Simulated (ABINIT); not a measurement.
The system is AlP.

```
P Al
1.0
     0.00000    2.72550    2.72550
     2.72550    0.00000    2.72550
     2.72550    2.72550    0.00000
P Al
1 1
Direct
  0.75000 0.75000 0.75000
  0.00000 0.00000 0.00000
```

Base run:

| Quantity | Value |
| --- | --- |
| Program | ABINIT 10.8.3 (patched build) |
| Functional | HSE06 |
| Potentials or basis | SPMS NC PBE v1.0 |
| Cutoff | 381 eV |
| k mesh | 6 × 6 × 6 |
| Occupations | fermi-dirac, width 0.05 eV |
| Spin | no spin polarisation |

Its results: band gap on the k mesh 2.40 eV, indirect (least direct gap 4.42 eV).

The run is repeated on the same cell with these changes: share of exact exchange from 0.25 to 0.35. What comes out?

Band gap on the k mesh 2.73 eV, indirect (least direct gap 4.86 eV).

Caveats: exact exchange is summed on a coarse mesh, which widens gaps by tenths of an eV; Libxc's HSE differs a little from that of other programs.

A k mesh can miss the band edges.

Run times: of two timed runs behind this (HSE06 single point; inputs of 2 atoms), the shorter took 75 s of wall time and the longer 2.2 min, on 4 MPI ranks of Arm Neoverse V2. Launch command: `mpirun --bind-to none -np 4 abinit run.abi > log 2>&1`. The hosts were shared, so the times are rough.
